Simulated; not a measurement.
Before relaxation, CH put at a top P site (MoP, P-6m2 (No. 187), (1 0 1) face):

```yaml
crystal:
  lattice:
    - [3.20623, 0.00000, 0.00000]
    - [-1.60312, 4.21724, 0.00000]
    - [0.00000, 0.00000, 26.71798]
  atoms:
    - { symbol: P, position: [0.43063, 0.86126, 0.31814] }
    - { symbol: Mo, position: [0.71675, 0.43351, 0.33117] }
    - { symbol: P, position: [0.14738, 0.29476, 0.39636] }
    - { symbol: Mo, position: [0.43351, 0.86701, 0.40939] }
    - { symbol: P, position: [0.86337, 0.72644, 0.47395] }
    - { symbol: Mo, position: [0.15026, 0.30062, 0.48735] }
    - { symbol: P, position: [0.57277, 0.14641, 0.56086] }
    - { symbol: Mo, position: [0.85951, 0.71903, 0.55945] }
    - { symbol: C, position: [0.57277, 0.14641, 0.62973] }
    - { symbol: H, position: [0.57277, 0.14641, 0.67090] }
```

Level of theory: DFT PBEsol, scalar-relativistic, plane waves, PAW. Settings: cutoff 420 eV, Γ-centred mesh 10×7×1 on the computed 10-atom cell, Gaussian smearing of 0.10 eV; no spin polarisation. The cell repeats along c with a dipole correction in the vacuum.

Atoms 1, 2, 3, 4 (counted from 1) are held. The cell is fixed. Force threshold 0.03 eV/Å.

(1) Where does it end?

The end is the local minimum or symmetric point that this start leads to. The slab is only 6.6 Å thick, so the energy isn't converged with thickness.

Results:

(1) The energy falls by 2.949 eV in 14 steps, to:

```yaml
crystal:
  lattice:
    - [3.20623, 0.00000, 0.00000]
    - [-1.60312, 4.21724, 0.00000]
    - [0.00000, 0.00000, 26.71798]
  atoms:
    - { symbol: P, position: [0.43063, 0.86126, 0.31814] }
    - { symbol: Mo, position: [0.71675, 0.43351, 0.33117] }
    - { symbol: P, position: [0.14738, 0.29476, 0.39636] }
    - { symbol: Mo, position: [0.43351, 0.86701, 0.40939] }
    - { symbol: P, position: [0.85687, 0.71406, 0.47346] }
    - { symbol: Mo, position: [0.14805, 0.29629, 0.48744] }
    - { symbol: P, position: [0.59683, 0.19301, 0.56459] }
    - { symbol: Mo, position: [0.88111, 0.76142, 0.56105] }
    - { symbol: C, position: [0.42195, 0.84225, 0.60923] }
    - { symbol: H, position: [0.43967, 0.87746, 0.65012] }
```

Cost: 1 run of about 6.6 core-minutes, on AMD EPYC 9R45 (Zen 5) (shared hosts).